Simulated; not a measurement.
Ag$_{2}$F: frozen-core PAW against all-electron methods

```xyz
3
Lattice="2.9951 0.0000 0.0000 -1.4976 2.5938 0.0000 0.0000 0.0000 5.7256" Properties=species:S:1:pos:R:3 pbc="T T T"
Ag    0.0000    1.7292    3.9702
Ag    1.4976    0.8646    1.7555
F     0.0000    0.0000    0.0000
```

Atom numbers follow the list: Ag1, Ag2, F3.

Structure from Materials Project entry mp-1391 (possibly hypothetical), not relaxed further.

All numbers are computed: DFT, r2SCAN, PAW with the program's default frozen-core files, scalar-relativistic; DFT, r2SCAN, all-electron PAW with datasets made for the crystal, scalar-relativistic; DFT, r2SCAN, all-electron LAPW, scalar-relativistic.

For PAW: a Γ-centred 16×16×7 k mesh, Fermi–Dirac smearing of 0.03 eV, cutoff 500 eV, no spin polarisation; the PAW files were made with PBE, and the program remakes their frozen cores for this functional. The crystal-made all-electron datasets (AE datasets) take a cutoff of 280 eV at this cell. LAPW targets a basis error of 0.5 meV/atom. The runs share mesh, smearing and spin set-up. Plane-wave (PAW) pressures include the program's estimate of the Pulay term.

Stress and pressure are positive in compression.

No spin–orbit coupling: at heavy atoms the gradients can be off by tens of per cent for that reason.

In a metal, gradients converge slowly with the k mesh: the values move by tens of per cent from one mesh to another, at times in sign, so only the comparison on one mesh counts.

Levels count from the Fermi level.

| quantity | PAW | AE datasets | LAPW |
| --- | --- | --- | --- |
| pressure (GPa) | -0.03 | 0.00 | -0.02 |
| stress xx (GPa) | 0.01 | 0.04 | 0.02 |
| stress zz (GPa) | -0.10 | -0.07 | -0.09 |
| force on Ag1, z (eV/Å) | -0.016 | -0.008 | -0.009 |
| highest filled level at A (eV) | -2.911 | -2.911 | -2.911 |
| lowest empty level at A (eV) | 0.353 | 0.354 | 0.354 |
| highest filled level at L (eV) | -2.099 | -2.099 | -2.099 |
| lowest empty level at L (eV) | 2.312 | 2.311 | 2.310 |
| field gradient Vzz at Ag1 (10²¹ V/m²) | -4.79 | -4.82 | – |
| field gradient Vzz at F3 (10²¹ V/m²) | 5.52 | 5.52 | – |

PAW's pressure differs from the LAPW value by about 0.01 GPa or less. Datasets made for the crystal and LAPW share parts of one code, so their agreement isn't an independent check.

Run times: 3 timed runs behind this (inputs of 3 atoms) needed 48 s to 2.4 min of wall time each, on one thread of Intel Xeon Platinum 8259CL (Skylake/Cascade Lake). Launch command: `dft run input.yaml --threads 1 --pin off --max-ram 4096MiB --backend cpu --events-out ev --progress --plain --runs-dir out`. The hosts were shared, so the times are rough. The program was a development build.
